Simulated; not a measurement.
Method: DFT PBE, scalar-relativistic, plane waves, PAW. All cells share a 420 eV cutoff and Γ-centred k meshes spaced at most 0.3 Å⁻¹ (0.19 for metals, 2π included).

All energies are static (0 K, no zero-point motion). The comparison covers the computed candidates alone. The k mesh leaves about 4 meV/atom of noise in metals. No run is spin-polarised.

3 distinct structures were compared, and only named types are asked about.

**Question.** Which is lower for YGe₂, the ThSi2 or the Cu2Sb structure, and by how much?

**Answer.** The ThSi2 structure, by 103 meV/atom. It takes 22.1 Å³/atom against 22.0.

Run times: 5 of the runs behind this (PBE cell relaxation) took 13 s to 5.1 min of wall time each (median 2.1 min), on one thread of various Arm Neoverse and Intel Xeon processors (where recorded). Some shared hosts; development build.
